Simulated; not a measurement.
Runs of the program on TaSeS. It takes space group P3m1 (No. 156, trigonal). Conventional cell: a = 3.433 Å, b = 3.433 Å, c = 6.400 Å, α = 90.00°, β = 90.00°, γ = 120.00°. Ta (site symmetry 3m) is surrounded by 3 S at 2.49 Å and 3 Se at 2.62 Å. Se (site symmetry 3m) is surrounded by 3 Ta at 2.62 Å. Around S (site symmetry 3m) lie 3 Ta at 2.49 Å. The cell comes from a database or a generator and needn't be the stable form of this composition.

```csv
task,level,U,cell,k mesh,cutoff (eV),points for each segment of the path,hubbard projectors,double counting,gap on the mesh (eV),pressure (GPa),relaxed volume (Å³/atom),largest force (eV/Å)
relaxation of cell and atoms,PBEsol,-,relaxed,9 × 9 × 4,420,-,-,-,none,0.0,20.06,-
relaxation of cell and atoms,PBEsol+D3(BJ),-,relaxed,9 × 9 × 4,420,-,-,-,none,0.0,18.44,-
relaxation of cell and atoms,PBEsol+D4,-,relaxed,9 × 9 × 4,420,-,-,-,none,0.0,19.17,-
band structure,PBEsol+U,Ta d U = 3 eV,as given,9 × 9 × 4,420,14,ortho-atomic (the default),fll (the default),none,-3.1,-,0.38
band structure,HSE06,-,as given,6 × 6 × 4,420,4,-,-,none,-,-,0.65
band structure,PBEsol+U,Ta d U = 4 eV,as given,9 × 9 × 4,420,14,ortho-atomic (the default),fll (the default),none,-2.6,-,0.36
phonons,PBEsol,-,as given,8 × 8 × 4,420,-,-,-,none,-,-,-
band structure,r2SCAN,-,as given,9 × 9 × 4,500,14,-,-,none,-1.8,-,(b)
band structure,PBEsol+U,Ta d U = 6 eV,as given,9 × 9 × 4,420,14,ortho-atomic (the default),fll (the default),none,-1.5,-,(a)
band structure,PBEsol+U,Ta d U = 5 eV,as given,9 × 9 × 4,420,14,ortho-atomic (the default),fll (the default),none,-2.1,-,0.35
relaxation of cell and atoms,PBEsol+D3(BJ)+ATM,-,relaxed,9 × 9 × 4,420,-,-,-,none,0.0,18.61,-
```

Alike in all rows: potentials or basis built-in PAW; no spin polarisation; smearing fermi-dirac 0.05 eV.

Q: Estimate the missing entries.

A: (a) 0.33; (b) 0.49.

Caveats: the PAW data sets come from PBE, with cores solved anew for the run's functional, which leaves a small shift of forces and pressure; this functional lacks dispersion, which binds the layers, so the pressure and a relaxed spacing across them are unreliable (some runs); the plane-wave basis is chosen anew once the cell has moved, so the energies of steps on either side of that aren't comparable (some runs); U without spin polarisation on a metal has little footing (some runs); the volume moved by over 15 % (some runs).

A k mesh can miss the band edges, and the runs leave out spin-orbit coupling on Se, Ta.

A gap of «none» marks a metal or a gap under the smearing width.

Not every run made on this cell is shown here.

Cost: 11 timed runs behind this took 23 to 73 s of wall time each (median 48 s), on 2 threads of AMD EPYC 7R13 (Zen 3) or Intel Xeon at 2.5 GHz (Skylake/Cascade Lake), plus one NVIDIA H100 GPU for one of the runs. Among them: PBEsol+U band structure (4 runs, 3 atoms), 23 to 29 s each on 2 threads; r2SCAN band structure (3 atoms), 26 s on 2 threads; PBEsol cell relaxation (3 atoms), 48 s on 2 threads; PBEsol+D3(BJ) cell relaxation (3 atoms), 58 s on 2 threads; PBEsol phonon run, 64 s on 2 threads; HSE06 band structure (3 atoms), 73 s on one NVIDIA H100 GPU, with 2 threads. Each time covers all that its run computed. The hosts were shared, so the times are rough. The program was a development build.
